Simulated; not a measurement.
Relaxed structure of CHCl3 on the (001) surface of C, one molecule per 47.4 Å² (the molecule's atoms stand last):

```
CELL_PARAMETERS angstrom
7.39515 0.00000 0.00000
-3.69757 6.40439 0.00000
0.00000 0.00000 19.70371
ATOMIC_POSITIONS crystal
C 0.55556 0.44444 0.40601
C 0.55480 0.77792 0.40589
C 0.55575 0.11195 0.40602
C 0.88824 0.44464 0.40602
C 0.88905 0.77854 0.40535
C 0.88885 0.11114 0.40535
C 0.22248 0.44539 0.40589
C 0.22227 0.77772 0.40589
C 0.22165 0.11135 0.40535
C 0.44490 0.22297 0.40593
C 0.44394 0.55606 0.40599
C 0.44414 0.88873 0.40599
C 0.77723 0.22276 0.40593
C 0.77743 0.55530 0.40593
C 0.77804 0.88954 0.40534
C 0.11086 0.22215 0.40534
C 0.11147 0.55625 0.40599
C 0.11065 0.88934 0.40534
Cl 0.75795 0.78596 0.59901
C 0.99996 0.00011 0.57225
Cl 0.02785 0.24211 0.59904
Cl 0.21409 0.97221 0.59899
H 0.99994 0.00015 0.51703
```

All numbers below come from DFT PBE+D3(BJ), scalar-relativistic, plane waves, PAW. Cutoff 420 eV; k points 3×3×1 on the computed 23-atom cell (Γ-centred); Gaussian smearing, width 0.05 eV; no spin polarisation. A dipole correction removes the field between periodic images along c.

The slab and the molecular layer are also computed alone at these places.

Question: How does the adsorption energy per molecule split into interaction and deformation?

Answer: E_ads = -0.381 eV: interaction of the rigid parts -0.335 eV, deformation of the slab -0.001 eV, deformation of the molecule with its lateral interactions -0.045 eV.

Question: How much charge moves across the plane at z = 9.09 Å, midway between slab and molecule?

Answer: No net charge (under 0.01 e); half the integral of |Δρ| is 0.07 e.

Wall times, where recorded: PBE+D3(BJ) single point (3 runs, 5 to 23 atoms), 5.7 to 23 s each on 2 threads; PBE+D3(BJ) cell relaxation (2 atoms), 23 s on one thread; PBE+D3(BJ) relaxation (5 runs, 5 to 23 atoms), 11 s to 7.3 min each on 2 to 4 threads. They ran on Arm Neoverse V1 or Intel Xeon Platinum 8375C (Ice Lake). This isn't a like-for-like benchmark. The hosts were shared, so the times are rough. The program was a development build.
